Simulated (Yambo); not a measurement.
# AlAs (F-43m) in Yambo: further runs

Runs on AlAs. Level: PBEsol. Tasks: optical spectrum.

All numbers are computed with Yambo 5.3.0; they aren't measurements. Logs are shortened: lines on timing, memory, paths and dates and some standing lists are left out, and cuts for length are marked.

### 1 Starting point

The structure is cubic, space group F-43m (No. 216). The conventional cell has a = 5.661 Å, b = 5.661 Å, c = 5.661 Å, α = 90.00°, β = 90.00°, γ = 90.00°. As (site symmetry -43m) has 4 Al at 2.45 Å as nearest neighbours. Around Al (site symmetry -43m) lie 4 As at 2.45 Å.

### 2 Optical spectrum, PBEsol

optics0.in

```
optics
chi
Chimod= "IP"
% BndsRnXd
 1 | 29 |
%
% LongDrXd
 1 | 1 | 0 |
%
% QpntsRXd
 1 | 1 |
%
% EnRngeXd
 0 | 10 | eV
%
% DmRngeXd
 0.1 | 0.1 | eV
%
ETStpsXd= 300
```

scf.in

```
&CONTROL
  calculation = 'scf'
  prefix = 'pwscf'
  outdir = './tmp'
  pseudo_dir = './pseudo'
/
&SYSTEM
  ibrav = 0
  nat = 2
  ntyp = 2
  ecutwfc = 84
  nbnd = 15
  occupations = 'smearing'
  smearing = 'fd'
  degauss = 0.00367493
  force_symmorphic = .true.
/
&ELECTRONS
  conv_thr = 4d-10
  electron_maxstep = 120
  mixing_beta = 0.5
/
ATOMIC_SPECIES
As    74.9216 As.upf
Al    26.9815 Al.upf
CELL_PARAMETERS angstrom
   0.0000000000    2.8304000000    2.8304000000
   2.8304000000    0.0000000000    2.8304000000
   2.8304000000    2.8304000000    0.0000000000
ATOMIC_POSITIONS angstrom
As     4.2456000000    4.2456000000    4.2456000000
Al     0.0000000000    0.0000000000    0.0000000000
K_POINTS automatic
12 12 12 0 0 0
```

nscf.in

```
&CONTROL
  calculation = 'nscf'
  prefix = 'pwscf'
  outdir = './tmp'
  pseudo_dir = './pseudo'
/
&SYSTEM
  ibrav = 0
  nat = 2
  ntyp = 2
  ecutwfc = 84
  nbnd = 29
  occupations = 'fixed'
  force_symmorphic = .true.
/
&ELECTRONS
  conv_thr = 1d-08
  diago_full_acc = .true.
  diago_thr_init = 1d-06
/
ATOMIC_SPECIES
As    74.9216 As.upf
Al    26.9815 Al.upf
CELL_PARAMETERS angstrom
   0.0000000000    2.8304000000    2.8304000000
   2.8304000000    0.0000000000    2.8304000000
   2.8304000000    2.8304000000    0.0000000000
ATOMIC_POSITIONS angstrom
As     4.2456000000    4.2456000000    4.2456000000
Al     0.0000000000    0.0000000000    0.0000000000
K_POINTS automatic
12 12 12 0 0 0
```

Potentials or basis: PseudoDojo 0.4.1 SR PBEsol standard.

Command:

```bash
> OMP_NUM_THREADS=1 pw.x -in scf.in > scf.out
> OMP_NUM_THREADS=1 pw.x -in nscf.in > nscf.out
> cd tmp/pwscf.save; p2y; mv SAVE ../..; cd ../..
> OMP_NUM_THREADS=1 yambo
> OMP_NUM_THREADS=1 yambo -F optics0.in -J optics0 -C optics0_out
```

Yambo's report:

```text
[... sections 02.01 to 02.04 as in the set-up run ...]

  [02.05] Energies & Occupations
  ==============================

  [X] === General ===
  [X] Electronic Temperature                        :  0.000000  0.000000 [eV K]
  [X] Bosonic    Temperature                        :  0.000000  0.000000 [eV K]
  [X] Finite Temperature mode                       : no
  [X] El. density                                   :  0.39692E+24 [cm-3]
  [X] Fermi Level                                   :  6.403394 [eV]

  [X] === Gaps and Widths ===
  [X] Conduction Band Min                           :  1.326505 [eV]
  [X] Valence Band Max                              :  0.000000 [eV]
  [X] Filled Bands                                  :   9
  [X] Empty Bands                                   :  10  29
  [X] Direct Gap                                    :  1.951204 [eV]
  [X] Direct Gap localized at k                     :  1
  [X] Indirect Gap                                  :  1.326505 [eV]
  [X] Indirect Gap between kpts                     :    1   43
  [X] Last valence band width                       :  2.854935 [eV]
  [X] 1st conduction band width                     :  2.912672 [eV]

 [03] Transferred momenta grid and indexing
 ==========================================

 IBZ Q-points                                      :   72
 BZ  Q-points                                      :  1728

 K/Q-points units:
 rlu = crystal or reduced units; cc = cartesian coordinates; iku = interal k-units

 Q [ 1]         [rlu]:  0.000000  0.000000  0.000000
 Q [ 2]         [rlu]: -0.39881E-17  0.29508E-17  0.83333E-01
 Q [ 3]         [rlu]: -0.79762E-17  0.59016E-17  0.16667
 Q [ 4]         [rlu]:  0.81056E-17  0.81056E-17  0.25000
 Q [ 5]         [rlu]: -0.15952E-16  0.11803E-16  0.33333
 Q [ 6]         [rlu]:  0.12939E-18  0.12939E-18  0.41667
 Q [ 7]         [rlu]: -0.16211E-16 -0.16211E-16 -0.50000
 Q [ 8]         [rlu]: -0.32408E-17  0.83333E-01  0.83333E-01
 Q [ 9]         [rlu]: -0.10927E-16  0.83333E-01  0.16667
 Q [10]         [rlu]: -0.21854E-16  0.83333E-01  0.25000
 Q [11]         [rlu]: -0.33528E-16  0.83333E-01  0.33333
 Q [12]         [rlu]: -0.76962E-17  0.83333E-01  0.41667
 Q [13]         [rlu]: -0.44139E-16  0.83333E-01  0.50000
 Q [14]         [rlu]:  0.30122E-18  0.83333E-01 -0.41667
 Q [15]         [rlu]:  0.11114E-16  0.83333E-01 -0.33333
 Q [16]         [rlu]:  0.15952E-16  0.83333E-01 -0.25000
 Q [17]         [rlu]: -0.81056E-17  0.83333E-01 -0.16667
 Q [18]         [rlu]: -0.17715E-16  0.83333E-01 -0.83333E-01
 Q [19]         [rlu]: -0.64815E-17  0.16667      0.16667
 Q [20]         [rlu]: -0.17866E-16  0.16667      0.25000
 Q [21]         [rlu]: -0.21854E-16  0.16667      0.33333
 Q [22]         [rlu]: -0.33528E-16  0.16667      0.41667
 Q [23]         [rlu]: -0.76962E-17  0.16667      0.50000
 Q [24]         [rlu]:  0.37187E-17  0.16667     -0.41667
 Q [25]         [rlu]: -0.16211E-16  0.16667     -0.33333
 Q [26]         [rlu]: -0.12939E-18  0.16667     -0.25000
 Q [27]         [rlu]: -0.11803E-16  0.16667     -0.16667
 Q [28]         [rlu]: -0.97223E-17  0.25000      0.25000
 Q [29]         [rlu]: -0.13738E-16  0.25000      0.33333
 Q [30]         [rlu]: -0.10040E-16  0.25000      0.41667
 Q [31]         [rlu]:  0.15221E-16  0.25000      0.50000
 Q [32]         [rlu]: -0.23606E-16  0.25000     -0.41667
 Q [33]         [rlu]: -0.45375E-17  0.25000     -0.33333
 Q [34]         [rlu]: -0.71722E-16  0.25000     -0.25000
 Q [35]         [rlu]: -0.12963E-16  0.33333      0.33333
 Q [36]         [rlu]: -0.39429E-16  0.33333      0.41667
 Q [37]         [rlu]: -0.21854E-16  0.33333      0.50000
 Q [38]         [rlu]: -0.83417E-16  0.33333      0.58333
 Q [39]         [rlu]: -0.23606E-16  0.33333     -0.33333
 Q [40]         [rlu]: -0.39831E-16  0.41667      0.41667
 Q [41]         [rlu]:  0.50148E-17  0.41667      0.50000
 Q [42]         [rlu]: -0.18297E-16  0.41667      0.58333
 Q [43]         [rlu]:  0.19445E-16 -0.50000     -0.50000
 Q [44]         [rlu]:  0.083333  0.166667  0.250000
 Q [45]         [rlu]:  0.083333  0.166667  0.333333
 Q [46]         [rlu]:  0.083333  0.166667  0.416667
 Q [47]         [rlu]:  0.083333  0.166667  0.500000
 Q [48]         [rlu]:  0.083333  0.166667 -0.416667
 Q [49]         [rlu]:  0.083333  0.250000  0.333333
 Q [50]         [rlu]:  0.083333  0.250000  0.416667

 Remaining 22 points informations can be written running with -fatlog

 [04] Dipoles
 ============

  [04.01] Setup: observables and procedures
  =========================================

  [WF-Oscillators/G space/Transverse up loader] Normalization (few states)  min/max  :  0.10552E-16   1.0000

  [WR./optics0//ndb.dipoles]------------------------------------------------------
   Brillouin Zone Q/K grids (IBZ/BZ)                :    72  1728    72  1728
   RL vectors                                       :   5029 [WF]
   Fragmentation                                    : yes
   Electronic Temperature                           :  0.000000 [K]
   Bosonic    Temperature                           :  0.000000 [K]
   DIP band range                                   :   1  29
   DIP band range limits                            :   9  10
   DIP e/h energy range                             : -1.000000 -1.000000 [eV]
   RL vectors in the sum                            :   5029
   [r,Vnl] included                                 : yes
   Bands ordered                                    : yes
   Direct v evaluation                              : no
   Approach used                                    : G-space v
   Dipoles computed                                 : R V P [G-space]
   Wavefunctions                                    : Perdew, Burke & Ernzerhof SOL(X)+Perdew, Burke & Ernzerhof SOL(C)

  [WARNING] [r,Vnl^pseudo] included in position and velocity dipoles.

  [WARNING] In case H contains other non local terms, these are neglected

 [05] Optics
 ===========

 [X-CG] R(p) Tot o/o(of R):   10102  311040     100
```

It took 2.3 min on 1 thread of Arm Neoverse V2, shared host; peak memory 0.28 GiB.

Results:

```yaml
Band_gap_on_the_k_mesh_mean-field_level: 1.33 eV, indirect (least direct gap 1.95 eV)
Absorption_peak: 4.15 eV
Electronic_dielectric_constant_along_the_field: 10.16
```

Dielectric function (along the field direction of the input):
```
energy (eV)  real part  imaginary part
       0.27      10.19            0.22
       0.77      10.49            0.24
       1.27      11.16            0.31
       1.77      12.56            0.61
       2.31      14.81            1.09
       2.81      19.55            4.50
       3.31      20.67           10.81
       3.85      17.57           18.63
       4.35      -6.70           18.65
       4.85      -6.16           18.92
       5.38      -6.45           12.50
       5.89      -4.87            7.64
       6.39      -5.38            5.95
       6.92      -4.76            4.23
       7.42      -3.70            3.94
       7.93      -3.54            2.20
       8.46      -3.05            2.65
       8.96      -2.49            1.36
       9.46      -2.49            1.61
      10.00      -1.81            0.94
```

Caveat: independent-particle spectra lack excitons. PBEsol gaps usually lie below the measured ones, often by a third to a half.

### 3 Optical spectrum, PBEsol

optics1.in

```
optics
chi
Chimod= "HARTREE"
% BndsRnXd
 1 | 29 |
%
NGsBlkXd= 3 Ry
% LongDrXd
 1 | 1 | 0 |
%
% QpntsRXd
 1 | 1 |
%
% EnRngeXd
 0 | 15 | eV
%
% DmRngeXd
 0.3 | 0.3 | eV
%
ETStpsXd= 150
```

scf.in is that of step 2.

nscf.in is that of step 2.

Potentials or basis: PseudoDojo 0.4.1 SR PBEsol standard.

Command:

```bash
> OMP_NUM_THREADS=1 pw.x -in scf.in > scf.out
> OMP_NUM_THREADS=1 pw.x -in nscf.in > nscf.out
> cd tmp/pwscf.save; p2y; mv SAVE ../..; cd ../..
> OMP_NUM_THREADS=1 yambo
> OMP_NUM_THREADS=1 yambo -F optics1.in -J optics1 -C optics1_out
```

Yambo's report:

```text
[... sections 02.01 to 02.04 as in the set-up run ...]

[... 5 lines left out ...]
  [X] Bosonic    Temperature                        :  0.000000  0.000000 [eV K]
  [X] Finite Temperature mode                       : no
  [X] El. density                                   :  0.39692E+24 [cm-3]
  [X] Fermi Level                                   :  6.403394 [eV]

  [X] === Gaps and Widths ===
  [X] Conduction Band Min                           :  1.326505 [eV]
  [X] Valence Band Max                              :  0.000000 [eV]
  [X] Filled Bands                                  :   9
  [X] Empty Bands                                   :  10  29
  [X] Direct Gap                                    :  1.951204 [eV]
  [X] Direct Gap localized at k                     :  1
  [X] Indirect Gap                                  :  1.326505 [eV]
  [X] Indirect Gap between kpts                     :    1   43
  [X] Last valence band width                       :  2.854935 [eV]
  [X] 1st conduction band width                     :  2.912672 [eV]

 [03] Transferred momenta grid and indexing
 ==========================================

 IBZ Q-points                                      :   72
 BZ  Q-points                                      :  1728

[... 55 lines left out ...]

 [04] Dipoles
 ============

  [04.01] Setup: observables and procedures
  =========================================

  [WF-Oscillators/G space/Transverse up loader] Normalization (few states)  min/max  :  0.10552E-16   1.0000

  [WR./optics1//ndb.dipoles]------------------------------------------------------
   Brillouin Zone Q/K grids (IBZ/BZ)                :    72  1728    72  1728
   RL vectors                                       :   5029 [WF]
   Fragmentation                                    : yes
   Electronic Temperature                           :  0.000000 [K]
   Bosonic    Temperature                           :  0.000000 [K]
   DIP band range                                   :   1  29
   DIP band range limits                            :   9  10
   DIP e/h energy range                             : -1.000000 -1.000000 [eV]
   RL vectors in the sum                            :   5029
   [r,Vnl] included                                 : yes
   Bands ordered                                    : yes
   Direct v evaluation                              : no
   Approach used                                    : G-space v
   Dipoles computed                                 : R V P [G-space]
   Wavefunctions                                    : Perdew, Burke & Ernzerhof SOL(X)+Perdew, Burke & Ernzerhof SOL(C)

  [WARNING] [r,Vnl^pseudo] included in position and velocity dipoles.

  [WARNING] In case H contains other non local terms, these are neglected

 [05] Optics
 ===========

 [X-CG] R(p) Tot o/o(of R):   10102  311040     100
```

Wall time 2.6 min (1 thread of Arm Neoverse V2, shared host); peak memory 0.72 GiB.

Results:

- Band gap on the k mesh, mean-field level: 1.33 eV, indirect (least direct gap 1.95 eV)
- Absorption peak: 4.23 eV
- Electronic dielectric constant along the field: 8.89
- Electronic dielectric constant along the field, independent particles: 10.11

Dielectric function (along the field direction of the input):
```tsv
energy (eV)	real part	imaginary part
0.30	8.93	0.53
0.81	9.18	0.60
1.31	9.74	0.77
1.81	10.69	1.27
2.32	12.17	2.22
2.82	13.78	5.18
3.32	13.45	8.71
3.83	12.02	13.71
4.33	2.88	17.03
4.83	-0.55	13.79
5.34	-2.85	10.45
5.84	-3.21	7.46
6.34	-2.94	6.34
6.85	-3.19	4.98
7.35	-2.76	3.89
7.85	-2.56	3.05
8.36	-1.99	2.64
8.86	-1.97	2.21
9.36	-1.63	1.96
9.87	-1.57	1.56
10.37	-1.33	1.34
10.87	-1.20	1.05
11.38	-0.97	0.90
11.88	-0.82	0.71
12.38	-0.61	0.61
12.89	-0.47	0.51
13.39	-0.33	0.47
13.89	-0.21	0.42
14.40	-0.13	0.37
15.00	0.00	0.36
```

Caveat: these spectra lack excitons. A k mesh can miss the band edges.

### 4 Optical spectrum, PBEsol

optics2.in

```
optics
chi
tddft
Chimod= "ALDA"
% BndsRnXd
 1 | 29 |
%
NGsBlkXd= 4 Ry
% LongDrXd
 1 | 1 | 0 |
%
% QpntsRXd
 1 | 1 |
%
% EnRngeXd
 0 | 15 | eV
%
% DmRngeXd
 0.1 | 0.1 | eV
%
ETStpsXd= 150
FxcGRLc= 4 Ry
VXCRLvcs= 4 Ry
```

scf.in is that of step 3.

nscf.in is that of step 3.

Potentials or basis: PseudoDojo 0.4.1 SR PBEsol standard.

Command:

```bash
> OMP_NUM_THREADS=1 pw.x -in scf.in > scf.out
> OMP_NUM_THREADS=1 pw.x -in nscf.in > nscf.out
> cd tmp/pwscf.save; p2y; mv SAVE ../..; cd ../..
> OMP_NUM_THREADS=1 yambo
> OMP_NUM_THREADS=1 yambo -F optics2.in -J optics2 -C optics2_out
```

Yambo's report:

```text
[... sections 02.01 to 02.04 as in the set-up run ...]

[... 5 lines left out ...]
  [X] Bosonic    Temperature                        :  0.000000  0.000000 [eV K]
  [X] Finite Temperature mode                       : no
  [X] El. density                                   :  0.39692E+24 [cm-3]
  [X] Fermi Level                                   :  6.403394 [eV]

  [X] === Gaps and Widths ===
  [X] Conduction Band Min                           :  1.326505 [eV]
  [X] Valence Band Max                              :  0.000000 [eV]
  [X] Filled Bands                                  :   9
  [X] Empty Bands                                   :  10  29
  [X] Direct Gap                                    :  1.951204 [eV]
  [X] Direct Gap localized at k                     :  1
  [X] Indirect Gap                                  :  1.326505 [eV]
  [X] Indirect Gap between kpts                     :    1   43
  [X] Last valence band width                       :  2.854935 [eV]
  [X] 1st conduction band width                     :  2.912672 [eV]

 [03] Transferred momenta grid and indexing
 ==========================================

 IBZ Q-points                                      :   72
 BZ  Q-points                                      :  1728

 K/Q-points units:
 rlu = crystal or reduced units; cc = cartesian coordinates; iku = interal k-units

 Q [ 1]         [rlu]:  0.000000  0.000000  0.000000
 Q [ 2]         [rlu]: -0.39881E-17  0.29508E-17  0.83333E-01
 Q [ 3]         [rlu]: -0.79762E-17  0.59016E-17  0.16667
 Q [ 4]         [rlu]:  0.81056E-17  0.81056E-17  0.25000
 Q [ 5]         [rlu]: -0.15952E-16  0.11803E-16  0.33333
 Q [ 6]         [rlu]:  0.12939E-18  0.12939E-18  0.41667
 Q [ 7]         [rlu]: -0.16211E-16 -0.16211E-16 -0.50000
 Q [ 8]         [rlu]: -0.32408E-17  0.83333E-01  0.83333E-01
 Q [ 9]         [rlu]: -0.10927E-16  0.83333E-01  0.16667
 Q [10]         [rlu]: -0.21854E-16  0.83333E-01  0.25000
 Q [11]         [rlu]: -0.33528E-16  0.83333E-01  0.33333
 Q [12]         [rlu]: -0.76962E-17  0.83333E-01  0.41667
 Q [13]         [rlu]: -0.44139E-16  0.83333E-01  0.50000
 Q [14]         [rlu]:  0.30122E-18  0.83333E-01 -0.41667
 Q [15]         [rlu]:  0.11114E-16  0.83333E-01 -0.33333
[... 33 lines left out ...]
 Q [49]         [rlu]:  0.083333  0.250000  0.333333
 Q [50]         [rlu]:  0.083333  0.250000  0.416667

 Remaining 22 points informations can be written running with -fatlog

 [04] Dipoles
 ============

  [04.01] Setup: observables and procedures
  =========================================

  [WF-Oscillators/G space/Transverse up loader] Normalization (few states)  min/max  :  0.10552E-16   1.0000

  [WR./optics2//ndb.dipoles]------------------------------------------------------
   Brillouin Zone Q/K grids (IBZ/BZ)                :    72  1728    72  1728
   RL vectors                                       :   5029 [WF]
   Fragmentation                                    : yes
   Electronic Temperature                           :  0.000000 [K]
   Bosonic    Temperature                           :  0.000000 [K]
   DIP band range                                   :   1  29
   DIP band range limits                            :   9  10
   DIP e/h energy range                             : -1.000000 -1.000000 [eV]
   RL vectors in the sum                            :   5029
   [r,Vnl] included                                 : yes
   Bands ordered                                    : yes
   Direct v evaluation                              : no
   Approach used                                    : G-space v
   Dipoles computed                                 : R V P [G-space]
   Wavefunctions                                    : Perdew, Burke & Ernzerhof SOL(X)+Perdew, Burke & Ernzerhof SOL(C)

  [WARNING] [r,Vnl^pseudo] included in position and velocity dipoles.

  [WARNING] In case H contains other non local terms, these are neglected

 [05] Optics
 ===========

 [xc] Functional : Perdew, Burke & Ernzerhof SOL(X)+Perdew, Burke & Ernzerhof SOL(C)
 [xc] LIBXC used to calculate xc functional
  PP Number of Atomic Species                      :  2
  NLCC RL compoments                               :   31879
 [X-CG] R(p) Tot o/o(of R):   10102  311040     100
```

o-optics2.eps_q1_inv_alda_dyson:

```text
# Absorption @ Q(1):  0.707106781     0.707106781      0.00000000    [q->0 direction]
#
# [ X ] Hartree size                              :   59
# [GEN] GF Energies                               : Perdew, Burke & Ernzerhof SOL(X)+Perdew, Burke & Ernzerhof SOL(C)
# [GEN] Green`s Function                          : T-ordered
#
# [GEN] Gauge                                     : Length
# [GEN] [r,Vnl] included                          : yes
#
#    E[1] [eV]          Im(eps)            Re(eps)            Im(eps_o)          Re(eps_o)
#
        0.000000           0.196341           9.543047           0.213783           10.15627
        0.100671           0.196763           9.548178           0.214228           10.16172
        0.201342           0.198037           9.563620           0.215570           10.17813
        0.302013           0.200189           9.589528           0.217837           10.20566
        0.402685           0.203261           9.626159           0.221070           10.24458
        0.503356           0.207317           9.673891           0.225336           10.29527
[... 142 lines left out ...]
        14.89933           0.310433          -0.019642           0.341696          -0.116268
        15.00000           0.299139          -0.028207           0.315167          -0.122105
#
```

Wall time 2.6 min (1 thread of Arm Neoverse V2, shared host); peak memory 0.72 GiB.

Results:

| Property | Result |
| --- | --- |
| Band gap on the k mesh, mean-field level | 1.33 eV, indirect (least direct gap 1.95 eV) |
| Absorption peak | 4.13 eV |
| Electronic dielectric constant along the field | 9.54 |
| Electronic dielectric constant along the field, independent particles | 10.16 |

Dielectric function (along the field direction of the input):
| energy (eV) | real part | imaginary part |
| --- | --- | --- |
| 0.30 | 9.59 | 0.20 |
| 0.81 | 9.89 | 0.23 |
| 1.31 | 10.56 | 0.30 |
| 1.81 | 11.99 | 0.69 |
| 2.32 | 14.01 | 1.08 |
| 2.82 | 18.60 | 4.66 |
| 3.32 | 18.88 | 11.04 |
| 3.83 | 14.76 | 16.85 |
| 4.33 | -7.51 | 19.14 |
| 4.83 | -4.24 | 17.86 |
| 5.34 | -4.66 | 11.08 |
| 5.84 | -4.43 | 6.54 |
| 6.34 | -4.66 | 6.26 |
| 6.85 | -4.39 | 4.52 |
| 7.35 | -3.09 | 3.39 |
| 7.85 | -3.24 | 2.68 |
| 8.36 | -1.98 | 2.55 |
| 8.86 | -2.65 | 1.91 |
| 9.36 | -1.84 | 2.10 |
| 9.87 | -1.96 | 1.21 |
| 10.37 | -1.51 | 1.13 |
| 10.87 | -1.39 | 0.75 |
| 11.38 | -1.14 | 0.79 |
| 11.88 | -0.95 | 0.54 |
| 12.38 | -0.64 | 0.48 |
| 12.89 | -0.52 | 0.35 |
| 13.39 | -0.39 | 0.36 |
| 13.89 | -0.23 | 0.33 |
| 14.40 | -0.17 | 0.28 |
| 15.00 | -0.03 | 0.30 |

Caveat: the LDA kernel is used on GGA states, which is inconsistent by a few percent; these spectra lack excitons. A k mesh can miss the band edges.

(Part 1 of 2 ends here.)
